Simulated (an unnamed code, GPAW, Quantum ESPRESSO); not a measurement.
## NbRh: 4 runs at one level of theory

```
Rh Nb
1.0
     2.84200    0.00000    0.00000
     0.00000    2.84200    0.00000
     0.00000    0.00000    3.80900
Rh Nb
1 1
Cartesian
  1.4210 1.4210 1.9045
  0.0000 0.0000 0.0000
```

Alike in all runs: task band structure; functional PBEsol; k mesh 9 × 9 × 7; occupations fermi-dirac, width 0.05 eV; no spin polarisation; no spin-orbit coupling. Pressure is positive in compression and, in plane waves, holds the error of the finite cutoff, which the unnamed code's Pulay term estimates and takes out.

| program and potentials | plane-wave cutoff (eV) | notes | pressure (GPa) |
| --- | --- | --- | --- |
| GPAW, PAW data sets generated for this functional | 600 | 14 valence electrons an atom on average | -0.83 |
| Quantum ESPRESSO, GBRV 1.5 PBEsol | 612 | 14 valence electrons an atom on average | -1.28 |
| unnamed code, PAW datasets made for the crystal | 280 | 11 valence electrons an atom on average | -1.03 |
| unnamed code, all-electron LAPW, scalar-relativistic | - | - | -1.03 |

The pressure spans -1.28 (Quantum ESPRESSO, GBRV 1.5 PBEsol) to -0.83 GPa (GPAW, PAW data sets generated for this functional), with all-electron results at -1.03.

The functional is the same throughout but for its coding, so the spread measures potentials, basis and numerics; runs on potential files found faulty are left out.

Wall times with 2 atoms in the input: PBEsol band structure in the unnamed code (2 runs), 20 to 24 s each on one thread. They ran on Arm Neoverse V2 or Intel Xeon Platinum 8488C (Sapphire Rapids). Each time covers all that its run computed. The hosts were shared, so the times are rough. The unnamed code was a development build. Quantum ESPRESSO was version 7.5.
